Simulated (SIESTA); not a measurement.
Runs of SIESTA 5.4.2 on MnPt3. Symmetry: Pm-3m, No. 221, cubic system. The conventional cell has a = 3.900 Å, b = 3.900 Å, c = 3.900 Å, α = 90.00°, β = 90.00°, γ = 90.00°. Pt (site symmetry 4/mmm) is surrounded by 8 Pt at 2.76 Å and 4 Mn at 2.76 Å. Mn (site symmetry m-3m) is surrounded by 12 Pt at 2.76 Å. 

```csv
potentials or basis,gap on the mesh (eV),pressure (GPa),moment (μB)
"PseudoDojo 0.4 standard (PBEsol files), SZ (energy shift 0.003 Ry)",none,19.3,(a)
"PseudoDojo 0.4 standard (PBEsol files), TZP (energy shift 0.003 Ry; two zetas on semicore shells)",none,-3.0,4.22
"PseudoDojo 0.4 standard (PBEsol files), SZP (energy shift 0.003 Ry)",none,1.1,4.20
"PseudoDojo 0.4 standard (PBEsol files), DZP (energy shift 0.003 Ry; two zetas on semicore shells)",none,(b),4.21
"PseudoDojo 0.4 standard (PBEsol files), TZDP (energy shift 0.003 Ry; two zetas on semicore shells)",none,-2.4,4.22
```

Alike in all rows: task band structure; level PBEsol; spin collinear, ferromagnetic start; cell as given; k mesh 7 × 7 × 7; smearing fermi-dirac 0.05 eV; grid cutoff 800 Ry; energy shift 0.003 Ry.

Fill in the values left out.

(a) 4.51; (b) -3.6.

Caveats: short orbitals over semicore shells can move pressures by several GPa; spin-orbit coupling is left out, which moves the levels of the heavy elements; the basis of atomic orbitals isn't converged, which shifts pressures, moduli and gaps; the basis has no polarisation orbitals (some runs).

A k mesh can miss the band edges, and the runs leave out spin-orbit coupling on Pt.

A gap of «none» marks a metal or a gap under the smearing width.

Cost: 5 timed runs behind this (PBEsol band structure; inputs of 4 atoms) took 46 s to 6.8 min of wall time each (median 3.2 min), on one thread of Arm Neoverse V2. Launch command of the longest: `siesta < MnPt3.fdf > MnPt3.out 2>&1`. The hosts were shared with other jobs, which can slow a run.
